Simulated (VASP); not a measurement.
## InTe: relaxation of cell and atoms with PBEsol+D3(BJ)

Crystal: InTe.

```
Te In
1.0
     0.00000    3.08000    3.08000
     3.08000    0.00000    3.08000
     3.08000    3.08000    0.00000
Te In
1 1
Direct
  0.50000 0.50000 0.50000
  0.00000 0.00000 0.00000
```

```
Program                : VASP 6.6.1
Task                   : relaxation of cell and atoms
Functional             : PBEsol
Dispersion             : D3(BJ)
Potentials or basis    : VASP PAW PBE potentials, release 64 (Te, In_d)
Cutoff                 : 600 eV
k mesh                 : 8 × 8 × 8
Occupations            : methfessel-paxton, width 0.025 eV
Spin                   : collinear spin, typed start
Starting moments       : [0.5, 0.0] μB
Dipole correction      : no
Further INCAR settings : ALGO = Normal; EDIFF = 1e-06; IBRION = 2; EDIFFG = -0.02; NSW = 80; ISIF = 3
```

- Relaxed volume: 28.05 Å³/atom
- Relaxed cell: a = 4.297 Å, b = 4.297 Å, c = 4.297 Å, α = 60.00°, β = 60.00°, γ = 60.00°
- Space group after relaxing (to 0.05 Å): Fm-3m (No. 225)
- Energy gained by relaxing: 7.7 meV/atom
- Ionic steps: 3
- Pressure after relaxing: 0.0 GPa
- Band gap on the k mesh: none (metal or under the smearing width)
- Net moment: 0.05 μB per cell
- Valence electrons inside the program's atomic spheres: Te 3.39; In 11.35
- Dispersion energy per atom: -0.410 eV

Step by step:
```tsv
step	energy change (eV)	largest force (eV/Å)	pressure (GPa)	volume (Å³)
1	0.0000	0.0000	-2.00	58.44
2	-0.0138	0.0000	0.74	55.40
3	-0.0154	0.0000	0.03	56.10
```

Final structure:
```yaml
crystal:
  lattice:
    - [0.00000, 3.03841, 3.03841]
    - [3.03841, 0.00000, 3.03841]
    - [3.03841, 3.03841, 0.00000]
  atoms:
    - { symbol: Te, position: [0.50000, 0.50000, 0.50000] }
    - { symbol: In, position: [0.00000, 0.00000, 0.00000] }
```

Levels at points of the mesh, in eV from the Fermi level:
Spin up:
```tsv
k point	band 8	band 9	band 10	band 11	band 12	band 13
(0.00, 0.00, 0.00)	-1.86	-1.86	-1.86	5.23	5.23	5.23
(0.50, 0.00, 0.00)	-1.58	-1.58	0.87	1.71	1.71	2.11
(0.50, 0.50, 0.00)	-4.25	-3.62	-3.62	2.39	6.95	6.95
```
Spin down:
```tsv
k point	band 5	band 6	band 7	band 8	band 9	band 10	band 11	band 12	band 13
(0.00, 0.00, 0.00)	-14.81	-13.08	-2.22	-1.84	-1.84	-1.84	5.25	5.25	5.25
(0.50, 0.00, 0.00)	-14.78	-11.78	-7.42	-1.56	-1.56	0.88	1.73	1.73	2.13
(0.50, 0.50, 0.00)	-14.76	-11.06	-5.72	-4.23	-3.60	-3.60	2.41	6.98	6.98
```

Run time: 64 s on 1 thread of Intel(R) Xeon(R) 6975P-C (Granite Rapids) (shared host), peak memory 0.28 GiB.

Caveat: the PAW data sets were made with another functional, which shifts forces and pressure a little; pairwise dispersion overbinds metals, which lowers pressure and volume. The run has no spin-orbit coupling, so splittings on Te are missing.
